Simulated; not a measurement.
# PtSe2 (Sudovikovite) (P-3m1): notebook

The runs below take PtSe2 (Sudovikovite) through single point, equation of state, with BLYP+D4.

Everything below comes from runs of the program. Logs are shortened: lines on timing, memory, paths and dates and some standing lists are left out, and cuts for length are marked.

**1. Starting point**

Symmetry: P-3m1, No. 164, trigonal system. Conventional cell: a = 3.724 Å, b = 3.724 Å, c = 5.062 Å, α = 90.00°, β = 90.00°, γ = 120.00°. Around Pt (site symmetry -3m) lie 6 Se at 2.49 Å. Around Se (site symmetry 3m) lie 3 Pt at 2.49 Å.

**2. Single point, BLYP+D4, 19.05 Å³/atom (volume scaled by 0.94)**

Contents of input.yaml:

```yaml
crystal:
  lattice:
    - [3.6479786689, 0.0, 0.0]
    - [-1.8239893344, 3.1592421997, 0.0]
    - [0.0, 0.0, 4.9586648823]
  atoms:
    - { symbol: Pt, position: [0.0, 0.0, 0.0] }
    - { symbol: Se, position: [0.6666666667, 0.3333333333, 0.75] }
    - { symbol: Se, position: [0.3333333333, 0.6666666667, 0.25] }
hamiltonian:
  xc: blyp
  pseudopotentials: { kind: paw }
  dispersion: d4
kpoints:
  mp_grid: { grid: [8, 8, 5] }
scf:
  occupations: { method: fermi_dirac, width: 0.05 }
output:
  forces: true
  stress: true
  eigenvalues: true
```

Potentials or basis: built-in PAW.

The run is started by

```
$ dft run input.yaml --threads 2 --pin off --max-ram 5120MiB --backend cpu --events-out ev --progress --plain --runs-dir out
```

Log:

```text
Warning: RAYON_NUM_THREADS=2 ignored (pool sized by the plan → 2); use --threads N
Engine: dft, x86_64-unknown-linux-gnu
Pseudopotentials: kind: paw
Pseudopotential: Pt, paw, valence charge 18, recommended cutoff 420 eV (normal), Pt.paw
Pseudopotential: Se, paw, valence charge 16, recommended cutoff 420 eV (normal), Se.paw
Functional definition: BLYP
  parameter beta = 0.0042
  parameter a = 0.04918
  parameter b = 0.132
  parameter c = 0.2533
  parameter d = 0.349
  exchange = b88_x(beta = beta)
  correlation = lyp_c(a = a, b = b, c = c, d = d)
Crystal: 3 atoms, lattice volume = 57.148 Å³
Basis set: ecut = 420 eV, 1121 PW (Γ), exchange–correlation on 50×50×72 points (8 copies of the dense FFT grid, shifted against one another)
Bands: 30, of which v1, the nominal top of the filled ones, is band 25 counted from 1 (24 counted from 0)
Symmetry: 12 space group operations
Space group: P-3m1 (ITA 164), of the structure as read, at distance tolerance 3.9e-5 Å
k-points: 40 of 320
Non-local potential: Pt, projectors of the file, l = 0: 3, l = 1: 2, l = 2: 2, l = 3: 1
Non-local potential: Se, projectors of the file, l = 0: 2, l = 1: 2, l = 2: 3, l = 3: 1
PAW form: soft (Blöchl's): semilocal exchange-correlation on the pseudo side does not see the compensation charge
PAW frozen core: Pt, regenerated for the run's functional, and the local potential with it (the file was generated under x = pbe(κ = 0.804, μ = 0.2195149727645171), c = pbe(β = 0.06672455060314922))
PAW frozen core: Se, regenerated for the run's functional, and the local potential with it (the file was generated under x = pbe(κ = 0.804, μ = 0.2195149727645171), c = pbe(β = 0.06672455060314922))
PAW one-centre angular grid: Pt, 590 points (default); XC on 64 Gauss nodes
PAW one-centre angular grid: Se, 590 points (default); XC on 64 Gauss nodes
Initial density: superposition of atomic densities (neutral atoms: chi_scale 0, normalization atom), corrected by the library's trained network
Initial wavefunctions: pseudopotential atomic-orbital guess
Functional: x = b88, c = lyp
SCF iter   1: F=—  HF=-23512.817439 eV  |F-HF|=—  |Δ(HF+E_count)|=         —  Δρ=9.90e-3  dr2=5.17e-2  ethr=1.77e-3  ⟨swp⟩=5.9  Hψ=4721  notcnv=0
preconditioner: auto → Resta (q_TF=auto, 2.668 Å⁻¹)  ε∞=5.6  [insulator: Δε(μ)=0.149 eV  Ē_g=10.704 eV  σ=0.050 eV  W_gap=0.63  n_scr=22 (ndim 8)  ℏωp=23.0 eV  f_vac=0.028  D(μ)=0.40/eV (n_scr^D=0)  ε∞_Penn≈5.6]
SCF iter   2: F=—  HF=-23512.805528 eV  |F-HF|=—  |Δ(HF+E_count)|=   1.19e-2  Δρ=4.79e-3  dr2=1.41e-2  ethr=1.03e-4  ⟨swp⟩=2.0  Hψ=1722  notcnv=0  defer=6
preconditioner: auto → LDOS  [metal: Δε(μ)=0.101 eV  Ē_g=10.704 eV  σ=0.050 eV  W_gap=0.45  n_scr=22 (ndim 8)  ℏωp=23.0 eV  f_vac=0.030  D(μ)=0.52/eV (n_scr^D=2)  β→1.0]
SCF iter   3: F=—  HF=-23512.802133 eV  |F-HF|=—  |Δ(HF+E_count)|=   3.39e-3  Δρ=3.03e-3  dr2=8.35e-3  ethr=2.81e-5  ⟨swp⟩=2.8  Hψ=2335  notcnv=0  defer=6
SCF iter   4: F=—  HF=-23512.800295 eV  |F-HF|=—  |Δ(HF+E_count)|=   1.84e-3  Δρ=3.23e-4  dr2=6.18e-5  ethr=1.67e-5  ⟨swp⟩=2.0  Hψ=1613  notcnv=0  defer=6
SCF iter   5: F=—  HF=-23512.800271 eV  |F-HF|=—  |Δ(HF+E_count)|=   2.42e-5  Δρ=7.54e-5  dr2=1.45e-6  ethr=1.24e-7  ⟨swp⟩=2.0  Hψ=2146  notcnv=0  defer=6
SCF iter   6: F=—  HF=-23512.800270 eV  |F-HF|=—  |Δ(HF+E_count)|=   4.05e-7  Δρ=1.43e-5  dr2=1.08e-7  ethr=2.90e-9  ⟨swp⟩=2.0  Hψ=2039  notcnv=0  defer=6
SCF iter   7: F=-23512.800270 eV  HF=-23512.800270 eV  |F-HF|=1.48e-9  |Δ(HF+E_count)|=   4.90e-8  Δρ=2.48e-6  dr2=4.79e-9  ethr=2.00e-10  ⟨swp⟩=5.5  Hψ=4875  notcnv=0
SCF 1 converged in 7 iterations: F = -23512.800270 eV  dr2 = 4.79e-9
SCF converged after 7 iterations
Free energy (F): -23512.800270 eV
Harris-Foulkes:  -23512.800270 eV  (|F-HF|=1.48e-9)
Internal energy: -23512.795610 eV  (E = F + TS)
E sigma→0 (E₀):  -23512.797940 eV
Entropy (-TS):   -0.004660 eV (-1.553 meV/atom)
Fermi energy:    15.125822 eV
--- Per-component energies (eV) ---
  E_band       = -883.855769
  E_kinetic    = 885.443788
  E_local      = -6602.445757  (includes V_loc(G=0)·N_el)
  E_nonlocal   = -998.848549
  E_hartree    = 3088.343284
  E_xc         = -468.025302
  E_vxc        = -494.753818  (∫ρ·V_xc dr)
  E_paw        = -13332.755434  (= ΣΔE_a)
  E_vpaw       = 150.061216  (= ΣTr[D̂ρ^β])
  E_aug_tail   = -0.001022  (compensation charges beyond the density's cutoff)
  E_ewald      = -6082.094581
  E_disp       = -3.074211  (pairwise vdW)
  E_core_change = 0.662173  (= ΣΔE_core)
  E_smearing   = -0.004660  (= −TS)
  E_closure    = 0.000000  (closes the sum)
  Σ components = -23512.800270   (vs F -23512.800270, Δ=0.00e0)
--- Forces (eV/Å), atoms counted from 1 ---
  atom   1  Pt     0.00000000     0.00000000     0.00000000
  atom   2  Se    -0.00000000     0.00000000    -1.99341175
  atom   3  Se     0.00000000    -0.00000000     1.99341175
  max |Σ_I F_I| component: 2.31e-18 eV/Å
--- Stress (GPa, compression-positive) ---
       19.702597       0.000000       0.000000
        0.000000      19.702597       0.000000
        0.000000       0.000000      13.109731
  P = ⅓ Tr σ = 17.5050 GPa (175.050 kbar)
--- Band table (eV; the first three rows and the last of 40) ---
  k-point 0: bands = ["-84.8155", "-39.0600", "-39.0600", "-38.9547", "-33.6293", "-33.6293", "-33.6256", "-33.6256", "-33.6090", "-33.6090", "-33.6024", "-33.6024", "-33.5959", "-33.5955", "-1.2563", "1.8621", "7.3530", "8.0498", "8.0498", "10.6389", "10.6389", "12.2519", "13.8894", "13.8894", "15.4349", "16.5834", "16.5834", "18.7616", "19.7632", "22.4813"]
  k-point 1: bands = ["-84.8155", "-39.0600", "-39.0600", "-38.9547", "-33.6291", "-33.6291", "-33.6257", "-33.6257", "-33.6085", "-33.6085", "-33.6029", "-33.6029", "-33.5960", "-33.5954", "-1.1001", "1.4662", "7.9207", "8.0688", "8.0688", "10.6262", "10.6262", "12.2098", "13.7074", "13.7074", "14.6191", "16.9054", "16.9054", "19.0732", "20.5893", "22.3560"]
  k-point 2: bands = ["-84.8155", "-39.0600", "-39.0600", "-38.9547", "-33.6289", "-33.6289", "-33.6258", "-33.6258", "-33.6076", "-33.6076", "-33.6039", "-33.6039", "-33.5961", "-33.5953", "-0.7364", "0.7775", "8.1001", "8.1001", "8.9857", "10.6074", "10.6074", "11.9746", "13.4546", "13.4546", "13.5121", "17.4377", "17.4377", "19.8394", "21.6609", "22.0343"]
  k-point 39: bands = ["-84.8151", "-39.0713", "-39.0679", "-38.9537", "-33.6285", "-33.6281", "-33.6272", "-33.6260", "-33.6076", "-33.6057", "-33.6052", "-33.6047", "-33.5951", "-33.5951", "0.8629", "1.0286", "7.6565", "8.1900", "8.8264", "9.8610", "10.2385", "10.9630", "11.0783", "12.2632", "12.5583", "16.6292", "17.1825", "21.1893", "22.1682", "23.0521"]
```

Wall time 1.8 s (2 threads of Intel Xeon at 2.60GHz (Ice Lake), shared host); peak memory 0.43 GiB.

Results:

- Free energy: -23512.8003 eV
- Pressure: 17.5 GPa
- Largest force: 1.993 eV/Å
- Band gap on the k mesh: none (metal or under the smearing width)

Caveat: pairwise dispersion overbinds metals, which lowers pressure and volume; the PAW data sets come from PBE, with cores solved anew for the run's functional, which leaves a small shift of forces and pressure; forces of over 1 eV/Å show positions far from the minimum, so gaps and moduli don't describe the material at rest.

**3. Single point, BLYP+D4, 19.45 Å³/atom (volume scaled by 0.96)**

Edit input.yaml of step 2 so:

```diff
@@ -2,5 +2,5 @@
   lattice:
-    - [3.6479786689, 0.0, 0.0]
-    - [-1.8239893344, 3.1592421997, 0.0]
-    - [0.0, 0.0, 4.9586648823]
+    - [3.6736695059, 0.0, 0.0]
+    - [-1.836834753, 3.1814911172, 0.0]
+    - [0.0, 0.0, 4.9935862081]
   atoms:
@@ -21 +21,5 @@
   eigenvalues: true
+  write_density: true
+  write_potential: true
+  elf: true
+  volumetric_format: npy
```

Potentials or basis: built-in PAW.

The run is started by

```
$ dft run input.yaml --threads 2 --pin off --max-ram 5120MiB --backend cpu --events-out ev --progress --plain --runs-dir out
```

Wall time 2.1 s (2 threads of Intel Xeon at 2.60GHz (Ice Lake), shared host); peak memory 0.45 GiB.

The run converged. Its results:

- Free energy: -23512.9183 eV
- Pressure: 13.7 GPa
- Largest force: 1.672 eV/Å
- Band gap on the k mesh: none (metal or under the smearing width)

Caveat: pairwise dispersion overbinds metals, which lowers pressure and volume; the PAW data sets come from PBE, with cores solved anew for the run's functional, which leaves a small shift of forces and pressure; forces of over 1 eV/Å show positions far from the minimum, so gaps and moduli don't describe the material at rest.

**4. Single point, BLYP+D4, 19.86 Å³/atom (volume scaled by 0.98)**

Edit input.yaml of step 3 so:

```diff
@@ -2,5 +2,5 @@
   lattice:
-    - [3.6736695059, 0.0, 0.0]
-    - [-1.836834753, 3.1814911172, 0.0]
-    - [0.0, 0.0, 4.9935862081]
+    - [3.6990059583, 0.0, 0.0]
+    - [-1.8495029792, 3.2034331287, 0.0]
+    - [0.0, 0.0, 5.028025822]
   atoms:
```

The run is started by

```
$ dft run input.yaml --threads 2 --pin off --max-ram 5120MiB --backend cpu --events-out ev --progress --plain --runs-dir out
```

Wall time 2.2 s (2 threads of Intel Xeon at 2.60GHz (Ice Lake), shared host); peak memory 0.43 GiB.

The run converged. Its results:

- Free energy: -23513.0087 eV
- Pressure: 10.2 GPa
- Largest force: 1.376 eV/Å
- Band gap on the k mesh: none (metal or under the smearing width)

Caveat: pairwise dispersion overbinds metals, which lowers pressure and volume; the PAW data sets come from PBE, with cores solved anew for the run's functional, which leaves a small shift of forces and pressure; forces of over 1 eV/Å show positions far from the minimum, so gaps and moduli don't describe the material at rest.

**5. Single point, BLYP+D4, 20.27 Å³/atom**

Edit input.yaml of step 4 so:

```diff
@@ -2,5 +2,5 @@
   lattice:
-    - [3.6990059583, 0.0, 0.0]
-    - [-1.8495029792, 3.2034331287, 0.0]
-    - [0.0, 0.0, 5.028025822]
+    - [3.724, 0.0, 0.0]
+    - [-1.862, 3.2250786037, 0.0]
+    - [0.0, 0.0, 5.062]
   atoms:
@@ -21,5 +21 @@
   eigenvalues: true
-  write_density: true
-  write_potential: true
-  elf: true
-  volumetric_format: npy
```

The run is started by

```
$ dft run input.yaml --threads 2 --pin off --max-ram 5120MiB --backend cpu --events-out ev --progress --plain --runs-dir out
```

Wall time 2 s (2 threads of Intel Xeon at 2.60GHz (Ice Lake), shared host); peak memory 0.44 GiB.

The run converged. Its results:

| Quantity | Value |
| --- | --- |
| Free energy | -23513.0744 eV |
| Pressure | 7.2 GPa |
| Largest force | 1.104 eV/Å |
| Band gap on the k mesh | none (metal or under the smearing width) |

Caveat: pairwise dispersion overbinds metals, which lowers pressure and volume; the PAW data sets come from PBE, with cores solved anew for the run's functional, which leaves a small shift of forces and pressure; forces of over 1 eV/Å show positions far from the minimum, so gaps and moduli don't describe the material at rest.

**6. Single point, BLYP+D4, 20.67 Å³/atom (volume scaled by 1.02)**

Edit input.yaml of step 5 so:

```diff
@@ -2,5 +2,5 @@
   lattice:
-    - [3.724, 0.0, 0.0]
-    - [-1.862, 3.2250786037, 0.0]
-    - [0.0, 0.0, 5.062]
+    - [3.7486629704, 0.0, 0.0]
+    - [-1.8743314852, 3.2464373626, 0.0]
+    - [0.0, 0.0, 5.0955241558]
   atoms:
```

Potentials or basis: built-in PAW.

The run is started by

```
$ dft run input.yaml --threads 2 --pin off --max-ram 5120MiB --backend cpu --events-out ev --progress --plain --runs-dir out
```

It took 1.8 s on 2 threads of Intel Xeon at 2.60GHz (Ice Lake), shared host; peak memory 0.44 GiB.

Results (log left out):

```yaml
Free_energy: -23513.1181 eV
Pressure: 4.4 GPa
Largest_force: 0.854 eV/Å
Band_gap_on_the_k_mesh: none (metal or under the smearing width)
```

Caveat: pairwise dispersion overbinds metals, which lowers pressure and volume; the PAW data sets come from PBE, with cores solved anew for the run's functional, which leaves a small shift of forces and pressure.

**7. Single point, BLYP+D4, 21.08 Å³/atom (volume scaled by 1.04)**

Edit input.yaml of step 6 so:

```diff
@@ -2,5 +2,5 @@
   lattice:
-    - [3.7486629704, 0.0, 0.0]
-    - [-1.8743314852, 3.2464373626, 0.0]
-    - [0.0, 0.0, 5.0955241558]
+    - [3.7730056198, 0.0, 0.0]
+    - [-1.8865028099, 3.2675187154, 0.0]
+    - [0.0, 0.0, 5.1286129021]
   atoms:
```

The run is started by

```
$ dft run input.yaml --threads 2 --pin off --max-ram 5120MiB --backend cpu --events-out ev --progress --plain --runs-dir out
```

It took 2.1 s on 2 threads of Intel Xeon at 2.60GHz (Ice Lake), shared host; peak memory 0.44 GiB.

Results (log left out):

* Free energy: -23513.1420 eV
* Pressure: 1.9 GPa
* Largest force: 0.624 eV/Å
* Band gap on the k mesh: none (metal or under the smearing width)

Caveat: pairwise dispersion overbinds metals, which lowers pressure and volume; the PAW data sets come from PBE, with cores solved anew for the run's functional, which leaves a small shift of forces and pressure.

**8. Single point, BLYP+D4, 21.48 Å³/atom (volume scaled by 1.06)**

Edit input.yaml of step 7 so:

```diff
@@ -2,5 +2,5 @@
   lattice:
-    - [3.7730056198, 0.0, 0.0]
-    - [-1.8865028099, 3.2675187154, 0.0]
-    - [0.0, 0.0, 5.1286129021]
+    - [3.7970381507, 0.0, 0.0]
+    - [-1.8985190754, 3.2883314977, 0.0]
+    - [0.0, 0.0, 5.1612801071]
   atoms:
@@ -21 +21,5 @@
   eigenvalues: true
+  write_density: true
+  write_potential: true
+  elf: true
+  volumetric_format: npy
```

The run is started by

```
$ dft run input.yaml --threads 2 --pin off --max-ram 5120MiB --backend cpu --events-out ev --progress --plain --runs-dir out
```

It took 2.5 s on 2 threads of Intel Xeon at 2.60GHz (Ice Lake), shared host; peak memory 0.45 GiB.

The run converged. Its results:

```yaml
Free_energy: -23513.1483 eV
Pressure: -0.3 GPa
Largest_force: 0.413 eV/Å
Band_gap_on_the_k_mesh: none (metal or under the smearing width)
```

Caveat: pairwise dispersion overbinds metals, which lowers pressure and volume; the PAW data sets come from PBE, with cores solved anew for the run's functional, which leaves a small shift of forces and pressure.

**9. Equation of state, BLYP+D4**

Potentials or basis: built-in PAW.

No new run: the results of the series are fitted here.

What came out:

- Equilibrium volume: 21.43 Å³/atom (rough: see the caveat)
- Bulk modulus at fixed shape and positions: 112 GPa (rough)

Energy against volume, from the lowest point:
| volume (Å³/atom) | energy (meV/atom) |
| --- | --- |
| 19.049 | 116.00 |
| 19.455 | 76.66 |
| 19.860 | 46.52 |
| 20.265 | 24.60 |
| 20.671 | 10.05 |
| 21.076 | 2.08 |
| 21.481 | 0.00 |

Caveat: the potentials were made for another functional, which shifts forces and pressure; the minimum lies near or beyond the end of the volumes run; the cell was scaled at fixed shape and fractional positions, which overstates the stiffness of a crystal with free parameters, most of all of layers and chains. The run has no spin-orbit coupling, so splittings on Pt are missing.
